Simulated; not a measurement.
Input and command of a calculation (plane waves; scalar-relativistic PAW potentials unless the input names others):

```yaml
crystal:
  lattice:
    - [-1.2623188591, 1.2623188591, 1.3375061162]
    - [1.2623188591, -1.2623188591, 1.3375061162]
    - [1.2623188591, 1.2623188591, -1.3375061162]
  atoms:
    - { symbol: Be, position: [0.0, 0.0, 0.0] }
basis:
  ecutwfc: 420
kpoints:
  mp_grid: { grid: [20, 20, 20] }
hamiltonian:
  xc: pbesol
scf:
  occupations: { method: gaussian, width: 0.1 }
  mixing: { algorithm: anderson, beta: 0.95, ndim: 1, preconditioner: none }
  max_iter: 60
output:
  forces: true
  eigenvalues: true
  stress: true
```

```bash
dft run input.yaml --threads 1 --pin off --max-ram 1331MiB --backend cpu --events-out ev --progress --plain --runs-dir out
```

Abridged log:
```
Basis set: ecut = 420 eV, 157 PW (Γ), exchange–correlation on 30×30×30 points (8 copies of the dense FFT grid, shifted against one another)
Bands: 5, of which v1, the nominal top of the filled ones, is band 1 counted from 1 (0 counted from 0)
Symmetry: 16 space group operations
k-points: 641 of 8000
SCF iter   1: F=—  HF=-90.222491 eV  |F-HF|=—  |Δ(HF+E_count)|=         —  Δρ=8.87e-4  dr2=4.17e-5  ethr=1.77e-3  ⟨swp⟩=4.9  Hψ=30066  notcnv=0
SCF iter   2: F=—  HF=-90.222470 eV  |F-HF|=—  |Δ(HF+E_count)|=   2.07e-5  Δρ=4.17e-5  dr2=6.85e-8  ethr=5.00e-9  ⟨swp⟩=3.9  Hψ=24852  notcnv=0
SCF iter   3: F=-90.222470 eV  HF=-90.222470 eV  |F-HF|=7.80e-11  |Δ(HF+E_count)|=   6.26e-8  Δρ=2.63e-6  dr2=2.59e-10  ethr=3.42e-9  ⟨swp⟩=2.0  Hψ=8480  notcnv=0
SCF 1 converged in 3 iterations: F = -90.222470 eV  dr2 = 2.59e-10
SCF converged after 3 iterations
Stability not checked: this state was not tested for a lower state beside it, because the mixer in use, unlike msr1, does not test its closes by its own steps (another_mixer; see scf.mixing.algorithm and scf.lower_state_search)
Free energy (F): -90.222470 eV
Harris-Foulkes:  -90.222470 eV  (|F-HF|=7.80e-11)
Internal energy: -90.221550 eV  (E = F + TS)
E sigma→0 (E₀):  -90.222010 eV
Entropy (-TS):   -0.000920 eV (-0.920 meV/atom)
Fermi energy:    8.193834 eV
--- Forces (eV/Å), atoms counted from 1 ---
  atom   1  Be     0.00000000     0.00000000     0.00000000
--- Stress (GPa, compression-positive) ---
       -9.508339       0.000000       0.000000
        0.000000      -9.508339       0.000000
        0.000000       0.000000     -10.962673
  P = ⅓ Tr σ = -9.9931 GPa (-99.931 kbar)
```

One setting here is unusual or wrong in general: mixing far too strong (scf.mixing: not typed → {"algorithm": "anderson", "beta": 0.95, "ndim": 1, "preconditioner": "none"}). For this cell it did little harm to the result: the run converged in 3 SCF iterations (reference: 6) with an energy at zero smearing within 0.01 meV/atom of the reference's, pressure -9.99 GPa, largest force 0.000 eV/Å, no gap on the mesh. A reference run from the same start on usual settings converged with pressure -9.99 GPa, largest force 0.000 eV/Å, no gap on the mesh.

Two timed runs behind this took 1.8 s of wall time each, on one thread (processor not recorded). Of these: PBEsol single point, 1.8 s. The program was a development build.
